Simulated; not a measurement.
## NaVCdO4 — ¹⁷O NMR of the central transition

Cell: a Materials Project structure (computed, not necessarily an observed phase), taken as it stands.

Space group Cmcm (No. 63); a = 6.2166, b = 9.5151, c = 6.8748 Å.

```csv
site,Wyckoff,site symmetry,x,y,z
Na,4b,2/m..,0.5000,0.0000,0.5000
V,4c,m2m,0.5000,0.6398,0.2500
Cd,4c,m2m,0.5000,0.3246,0.2500
O7,8g,..m,0.7760,0.9707,0.7500
O9,8f,m..,0.5000,0.2513,0.9557
```

One atom of each set is listed; the run and its k-mesh use a cell of 14 atoms with edges of 5.68, 5.68, 6.87 Å.

The numbers come from a DFT calculation (r2SCAN, plane waves and PAW, scalar-relativistic, 500 eV cutoff, Γ-centred 4×4×3 k-points, Fermi–Dirac smearing 0.02 eV).

¹⁷O has I = 5/2 and Q = -25.58 mb (Pyykkö 2018); at 7.05 T its Larmor frequency is ν₀ = 40.7 MHz. Only the quadrupole interaction is simulated: positions count from each site's isotropic chemical shift, and J coupling is left out, as are shift anisotropy and dipolar coupling, which fast spinning averages.

Question: Give C_Q, η, the quadrupolar product P_Q = |C_Q|(1 + η²/3)^½, the second-order isotropic shift and the breadth of the pattern (fast magic-angle spinning) for each O site.

Answer: 

| site | first shell | C_Q (MHz) | η | P_Q (MHz) | δ_QIS (ppm) | breadth (kHz) |
| --- | --- | --- | --- | --- | --- | --- |
| O7 | 1 V at 1.75 Å; also 1 Cd at 2.39 Å, 2 Na at 2.44 Å | 1.58 | 0.31 | 1.60 | -9.29 | 0.868 |
| O9 | 1 V at 1.75 Å, 1 Cd at 2.14 Å; also 1 Na at 2.41 Å | -2.96 | 0.61 | 3.14 | -35.6 | 3.35 |

δ_QIS = −(ν_Q²/30ν₀²)[I(I+1) − 3/4](1 + η²/3) × 10⁶ ppm with ν_Q = 3|C_Q|/[2I(2I−1)]; it falls as 1/B₀² in ppm, and the breadth as 1/B₀ in kHz.

At this cell the r2SCAN pressure is -7 GPa, so with r2SCAN the cell would shrink if it were relaxed. The entry's cell may itself be off. The largest force is 1.1 eV/Å, so the atoms aren't at the calculated equilibrium and relaxing them would move these values. Without spin–orbit coupling (the program notes it for Cd) the gradients can shift by some per cent, and by up to a factor of two, as the program warns.

Hardware: 1 thread of AMD EPYC 7R13 Processor (Zen 3) (x86_64; 16 cores open to the job, memory cap 2.5 GiB, no GPU), a shared host with a load of 0.3 a core. Wall time 32 s, CPU time 31 s, peak memory 1.2 GiB.
